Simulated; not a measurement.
AlHO2: field gradients at two levels of theory

Cell: a Materials Project structure (computed, not necessarily an observed phase), ions relaxed with PBE at fixed cell.

Space group Pnma (No. 62); a = 9.3871, b = 2.8380, c = 4.3860 Å.

```
site  Wyckoff  site symmetry       x       y       z
  Al       4c            .m.  0.3573  0.2500  0.4497
   H       4c            .m.  0.5931  0.2500  0.0855
  O9       4c            .m.  0.6962  0.2500  0.7997
 O13       4c            .m.  0.5553  0.2500  0.3027
```

One atom of each set is listed.

First run. Computed with an electronic-structure code: DFT, PBE, plane waves and PAW, scalar-relativistic, 420 eV cutoff, Γ-centred 3×8×5 k-points, Fermi–Dirac smearing 0.02 eV.

| site | V_zz (10²¹ V/m²) | η |
| --- | --- | --- |
| Al | 0.71 | 0.66 |
| H | 2.30 | 0.02 |
| O9 | -2.78 | 0.55 |
| O13 | 7.72 | 0.12 |

Second run. The same atoms and settings, except that the functional is r2SCAN and the cutoff is 500 eV.

Q: Given the first result, estimate the second.

A: 

| site | V_zz | η | change of V_zz |
| --- | --- | --- | --- |
| Al | 0.70 | 0.64 | -0.01 |
| H | 2.19 | 0.03 | -0.11 |
| O9 | -2.73 | 0.54 | +0.05 |
| O13 | 8.04 | 0.11 | +0.32 |

The largest change of V_zz is on O13, from 7.72 to 8.04. In per cent, |V_zz| changes by -2 on Al, -5 on H, -2 to +4 on O (all sites that start above 0.5).

For the first run: At this cell the PBE pressure is 6 GPa, so with PBE the cell would grow if it were relaxed. The entry's cell may itself be off.
For the second run: The largest force is 0.4 eV/Å, so the atoms aren't at the calculated equilibrium and relaxing them would move these values. With these PAW files V_zz is typically within 2 to 3 % of all-electron values, but misses above 10 % occur on Al.

Run times: of two timed runs behind this (inputs of 16 atoms), the shorter needed 24 s of wall time and the longer 56 s, on one thread of Intel Xeon Platinum 8375C (Ice Lake). Launch command: `dft run input.yaml --threads 1 --pin off --max-ram 2560MiB --backend cpu --events-out ev --progress --plain --runs-dir out`. The hosts were shared with other jobs. The program was a development build.
